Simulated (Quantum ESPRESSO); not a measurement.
# Ac (Fm-3m) in Quantum ESPRESSO: convergence with wavefunction cutoff

Aim: find how far wavefunction cutoff must go before the results for Ac settle, at LDA. This setting moves, with any that are tied to it; all else stays.

Everything below comes from runs of Quantum ESPRESSO 7.5. Logs are shortened: lines on timing, memory, paths and dates and some standing lists are left out, and cuts for length are marked.

### Step 1. The structure

Symmetry: Fm-3m, No. 225, cubic system. Conventional cell: a = 5.311 Å, b = 5.311 Å, c = 5.311 Å, α = 90.00°, β = 90.00°, γ = 90.00°. Ac (site symmetry m-3m) has 12 Ac at 3.76 Å as nearest neighbours.

### Step 2. With wavefunction cutoff 45 Ry

The input, pw.in:

```
&CONTROL
  calculation = 'scf'
  prefix = 'pwscf'
  outdir = './tmp'
  pseudo_dir = './pseudo'
  tprnfor = .true.
  tstress = .true.
  disk_io = 'nowf'
/
&SYSTEM
  ibrav = 0
  nat = 1
  ntyp = 1
  ecutwfc = 45
  nbnd = 22
  occupations = 'smearing'
  smearing = 'fd'
  degauss = 0.00367493
/
&ELECTRONS
  conv_thr = 2d-10
  electron_maxstep = 120
  mixing_beta = 0.5
/
ATOMIC_SPECIES
Ac   227.0277 Ac.upf
CELL_PARAMETERS angstrom
   0.0000000000    2.6555000000    2.6555000000
   2.6555000000    0.0000000000    2.6555000000
   2.6555000000    2.6555000000    0.0000000000
ATOMIC_POSITIONS crystal
Ac     0.0000000000    0.0000000000    0.0000000000
K_POINTS automatic
9 9 9 0 0 0
```

Potentials or basis: unnamed-code NC SR LDA actinides with PseudoDojo.

On the command line:

```bash
$ OMP_NUM_THREADS=1 mpirun -n 2 pw.x -nk 2 -in pw.in > pw.out
```

It took 7.3 s on 2 MPI ranks of Arm Neoverse V1, shared host; peak memory 0.1 GiB.

What came out:

```
Free energy            : -10827.0544 eV
Pressure               : -519.3 GPa
Band gap on the k mesh : none (metal or under the smearing width)
```

### Step 3. With wavefunction cutoff 56 Ry

Changes to pw.in since step 2:

```diff
@@ -13,3 +13,3 @@
   ntyp = 1
-  ecutwfc = 45
+  ecutwfc = 56
   nbnd = 22
```

Potentials or basis: unnamed-code NC SR LDA actinides with PseudoDojo.

On the command line:

```bash
$ OMP_NUM_THREADS=1 mpirun -n 2 pw.x -nk 2 -in pw.in > pw.out
```

It took 12 s on 2 MPI ranks of Arm Neoverse V1, shared host; peak memory 0.12 GiB.

Results:

```yaml
Free_energy: -10852.2423 eV
Pressure: -175.5 GPa
Band_gap_on_the_k_mesh: none (metal or under the smearing width)
```

### Step 4. With wavefunction cutoff 67 Ry

Changes to pw.in since step 3:

```diff
@@ -13,3 +13,3 @@
   ntyp = 1
-  ecutwfc = 56
+  ecutwfc = 67
   nbnd = 22
```

On the command line:

```bash
$ OMP_NUM_THREADS=1 mpirun -n 2 pw.x -nk 2 -in pw.in > pw.out
```

Run time: 17 s. Hardware: 2 MPI ranks of Arm Neoverse V1, shared host; peak memory 0.14 GiB.

What came out:

| Property | Result |
| --- | --- |
| Free energy | -10858.9804 eV |
| Pressure | -51.4 GPa |
| Band gap on the k mesh | none (metal or under the smearing width) |

### Step 5. With wavefunction cutoff 78 Ry

Changes to pw.in since step 4:

```diff
@@ -13,3 +13,3 @@
   ntyp = 1
-  ecutwfc = 67
+  ecutwfc = 78
   nbnd = 22
```

On the command line:

```bash
$ OMP_NUM_THREADS=1 mpirun -n 2 pw.x -nk 2 -in pw.in > pw.out
```

It took 18 s on 2 MPI ranks of Arm Neoverse V1, shared host; peak memory 0.16 GiB.

Results:

| Property | Result |
| --- | --- |
| Free energy | -10860.6183 eV |
| Pressure | -11.3 GPa |
| Band gap on the k mesh | none (metal or under the smearing width) |

### Step 6. With wavefunction cutoff 90 Ry

Changes to pw.in since step 5:

```diff
@@ -13,3 +13,3 @@
   ntyp = 1
-  ecutwfc = 78
+  ecutwfc = 90
   nbnd = 22
```

Potentials or basis: unnamed-code NC SR LDA actinides with PseudoDojo.

On the command line:

```bash
$ OMP_NUM_THREADS=1 mpirun -n 2 pw.x -nk 2 -in pw.in > pw.out
```

It took 27 s on 2 MPI ranks of Arm Neoverse V1, shared host; peak memory 0.18 GiB.

Results (log left out):

| Property | Result |
| --- | --- |
| Free energy | -10860.9646 eV |
| Pressure | 0.3 GPa |
| Band gap on the k mesh | none (metal or under the smearing width) |

### Step 7. With wavefunction cutoff 101 Ry

Changes to pw.in since step 6:

```diff
@@ -13,3 +13,3 @@
   ntyp = 1
-  ecutwfc = 90
+  ecutwfc = 101
   nbnd = 22
```

On the command line:

```bash
$ OMP_NUM_THREADS=1 mpirun -n 2 pw.x -nk 2 -in pw.in > pw.out
```

Run time: 30 s. Hardware: 2 MPI ranks of Arm Neoverse V1, shared host; peak memory 0.2 GiB.

It converged, with:

- Free energy: -10861.0084 eV
- Pressure: 2.4 GPa
- Band gap on the k mesh: none (metal or under the smearing width)

### Step 8. With wavefunction cutoff 112 Ry

Changes to pw.in since step 7:

```diff
@@ -13,3 +13,3 @@
   ntyp = 1
-  ecutwfc = 101
+  ecutwfc = 112
   nbnd = 22
```

On the command line:

```bash
$ OMP_NUM_THREADS=1 mpirun -n 2 pw.x -nk 2 -in pw.in > pw.out
```

Run time: 33 s. Hardware: 2 MPI ranks of Arm Neoverse V1, shared host; peak memory 0.22 GiB.

The run converged. Its results:

```
Free energy            : -10861.0123 eV
Pressure               : 2.7 GPa
Band gap on the k mesh : none (metal or under the smearing width)
```

### Step 9. With wavefunction cutoff 134 Ry

Changes to pw.in since step 8:

```diff
@@ -13,3 +13,3 @@
   ntyp = 1
-  ecutwfc = 112
+  ecutwfc = 134
   nbnd = 22
```

Potentials or basis: unnamed-code NC SR LDA actinides with PseudoDojo.

On the command line:

```bash
$ OMP_NUM_THREADS=1 mpirun -n 2 pw.x -nk 2 -in pw.in > pw.out
```

Run time: 55 s. Hardware: 2 MPI ranks of Arm Neoverse V1, shared host; peak memory 0.28 GiB.

It converged, with:

```
Free energy            : -10861.0125 eV
Pressure               : 2.7 GPa
Band gap on the k mesh : none (metal or under the smearing width)
```

### Step 10. With wavefunction cutoff 168 Ry

Changes to pw.in since step 9:

```diff
@@ -13,3 +13,3 @@
   ntyp = 1
-  ecutwfc = 134
+  ecutwfc = 168
   nbnd = 22
```

Potentials or basis: unnamed-code NC SR LDA actinides with PseudoDojo.

On the command line:

```bash
$ OMP_NUM_THREADS=1 mpirun -n 2 pw.x -nk 2 -in pw.in > pw.out
```

pw.out:

```text
[... set-up lines left out ...]
     Self-consistent Calculation

     iteration #  1     ecut=   168.00 Ry     beta= 0.50
     Davidson diagonalization with overlap
     ethr =  1.00E-02,  avg # of iterations =  7.8

     Threshold (ethr) on eigenvalues was too large:
     Diagonalizing with lowered threshold

     Davidson diagonalization with overlap
     c_bands:  1 eigenvalues not converged
     c_bands:  2 eigenvalues not converged
     ethr =  2.15E-05,  avg # of iterations = 14.2

     total energy              =    -798.26889978 Ry
     estimated scf accuracy    <       0.00570465 Ry

     iteration #  2     ecut=   168.00 Ry     beta= 0.50
     Davidson diagonalization with overlap
     ethr =  1.97E-05,  avg # of iterations =  2.9

     total energy              =    -798.26967102 Ry
     estimated scf accuracy    <       0.00024712 Ry

     iteration #  3     ecut=   168.00 Ry     beta= 0.50
     Davidson diagonalization with overlap
     c_bands:  1 eigenvalues not converged
     c_bands:  1 eigenvalues not converged
     c_bands:  1 eigenvalues not converged
     ethr =  8.52E-07,  avg # of iterations =  8.2

     total energy              =    -798.26969893 Ry
     estimated scf accuracy    <       0.00002151 Ry

     iteration #  4     ecut=   168.00 Ry     beta= 0.50
     Davidson diagonalization with overlap
     ethr =  7.42E-08,  avg # of iterations =  2.1

     total energy              =    -798.26970115 Ry
     estimated scf accuracy    <       0.00000052 Ry

     iteration #  5     ecut=   168.00 Ry     beta= 0.50
     Davidson diagonalization with overlap
     ethr =  1.79E-09,  avg # of iterations =  3.4

     total energy              =    -798.26970128 Ry
     estimated scf accuracy    <       0.00000007 Ry

     iteration #  6     ecut=   168.00 Ry     beta= 0.50
     Davidson diagonalization with overlap
     ethr =  2.56E-10,  avg # of iterations =  2.3

     total energy              =    -798.26970130 Ry
     estimated scf accuracy    <          9.3E-10 Ry

     iteration #  7     ecut=   168.00 Ry     beta= 0.50
     Davidson diagonalization with overlap
     ethr =  3.21E-12,  avg # of iterations =  4.2

     End of self-consistent calculation

          k = 0.0000 0.0000 0.0000 (  9377 PWs)   bands (ev):

  -240.4526-152.7324-152.7324-152.7324 -57.9986 -57.9986 -57.9960 -57.9960
   -57.9960 -19.0376   2.3170   2.3170   2.3170  12.1416  18.1113  18.1113
    18.1113  18.8557  20.5380  20.5380  20.5381  21.2513

          k = 0.0786 0.0786-0.0786 (  9339 PWs)   bands (ev):

  -240.4526-152.7324-152.7324-152.7324 -57.9986 -57.9986 -57.9959 -57.9959
   -57.9959 -19.0153   2.0014   2.2828   2.2828  12.6339  17.3712  18.2409
    18.2409  19.7349  20.0708  20.0709  20.4641  21.7069

          k = 0.1571 0.1571-0.1571 (  9312 PWs)   bands (ev):

  -240.4526-152.7324-152.7324-152.7324 -57.9986 -57.9986 -57.9958 -57.9957
   -57.9957 -18.9584   1.2979   2.1979   2.1979  13.6226  17.0466  18.3411
    18.3411  19.6551  19.8241  19.8241  21.3366  22.1695

          k = 0.2357 0.2357-0.2357 (  9264 PWs)   bands (ev):

  -240.4526-152.7324-152.7324-152.7324 -57.9985 -57.9985 -57.9957 -57.9955
   -57.9955 -18.8925   0.6123   2.1039   2.1039  14.0738  17.9831  18.0801
    18.0801  19.2349  20.2680  20.2680  22.2831  22.4423

          k = 0.3143 0.3143-0.3143 (  9303 PWs)   bands (ev):

  -240.4526-152.7324-152.7324-152.7324 -57.9985 -57.9985 -57.9956 -57.9953
   -57.9953 -18.8488   0.2104   2.0441   2.0441  14.0627  17.8514  17.8514
    18.7170  19.7062  20.7274  20.7274  22.5968  22.5968

          k = 0.1571 0.0000-0.0000 (  9325 PWs)   bands (ev):
[... 157 lines left out ...]
  -240.4526-152.7324-152.7324-152.7324 -57.9986 -57.9984 -57.9956 -57.9954
   -57.9951 -18.8166   0.6627   1.2019   1.8557  16.0252  16.3083  16.8165
    19.4158  20.0727  20.4515  21.8145  21.9201  22.4726

          k =-0.0786-0.5500 0.7071 (  9289 PWs)   bands (ev):

  -240.4526-152.7324-152.7324-152.7324 -57.9987 -57.9982 -57.9961 -57.9950
   -57.9949 -18.7855   0.4588   1.3877   1.5376  14.5148  15.2908  18.9920
    20.2397  20.8229  21.0372  22.1993  22.2595  22.4479

          k =-0.0000-0.4714 0.6285 (  9281 PWs)   bands (ev):

  -240.4526-152.7324-152.7324-152.7324 -57.9987 -57.9982 -57.9959 -57.9952
   -57.9949 -18.7802   0.6081   1.0897   1.5694  14.9233  16.0772  18.5754
    19.0300  20.7765  20.9301  22.2176  22.4215  22.4376

          k =-0.0786-0.3928 0.7071 (  9290 PWs)   bands (ev):

  -240.4526-152.7324-152.7324-152.7324 -57.9986 -57.9983 -57.9956 -57.9954
   -57.9949 -18.7828   0.7353   1.0019   1.5323  15.5507  16.6994  17.2080
    18.6822  20.9209  20.9477  22.2594  22.2600  22.4882

     the Fermi energy is    16.4536 ev

!    total energy              =    -798.26970130 Ry
     estimated scf accuracy    <          2.2E-11 Ry
     smearing contrib. (-TS)   =      -0.00095420 Ry
     internal energy E=F+TS    =    -798.26874710 Ry

     The total energy is F=E-TS. E is the sum of the following terms:
     one-electron contribution =    -559.76438847 Ry
     hartree contribution      =     242.67233372 Ry
     xc contribution           =     -96.98576686 Ry
     ewald contribution        =    -384.19092550 Ry

     convergence has been achieved in   7 iterations

     Forces acting on atoms (cartesian axes, Ry/au):

     atom    1 type  1   force =     0.00000000    0.00000000    0.00000000

     Total force =     0.000000     Total SCF correction =     0.000000

     Computing stress (Cartesian axis) and pressure

          total   stress  (Ry/bohr**3)                   (kbar)     P=       26.88
   0.00018274   0.00000000  -0.00000000           26.88        0.00       -0.00
   0.00000000   0.00018274  -0.00000000            0.00       26.88       -0.00
  -0.00000000  -0.00000000   0.00018274           -0.00       -0.00       26.88

=------------------------------------------------------------------------------=
   JOB DONE.
=------------------------------------------------------------------------------=
```

Wall time 61 s (2 MPI ranks of Arm Neoverse V1, shared host); peak memory 0.36 GiB.

Results:

```yaml
Free_energy: -10861.0126 eV
Pressure: 2.7 GPa
Band_gap_on_the_k_mesh: none (metal or under the smearing width)
```

### Step 11. Result

```
wavefunction cutoff  energy less the tightest run, at zero smearing (meV/atom)  pressure (GPa)  SCF cycles  CPU time (s)
              45 Ry                                                   33958.65         -519.35           8            14
              56 Ry                                                    8770.43         -175.46           7            25
              67 Ry                                                    2032.19          -51.43           7            33
              78 Ry                                                     394.31          -11.26           7            36
              90 Ry                                                      48.03            0.28           7            55
             101 Ry                                                       4.16            2.39           7            60
             112 Ry                                                       0.29            2.68           7            66
             134 Ry                                                       0.09            2.69           7           110
             168 Ry                                                       0.00            2.69           7           120
```

Against the tightest run, the energy stays within 1 meV/atom from 112 Ry on; the pressure stays within 0.1 GPa from 112 Ry on. The tightest run that finished is the yardstick and may itself not be fully converged.

Caveats: spin-orbit coupling is left out, which moves the levels of the heavy elements.
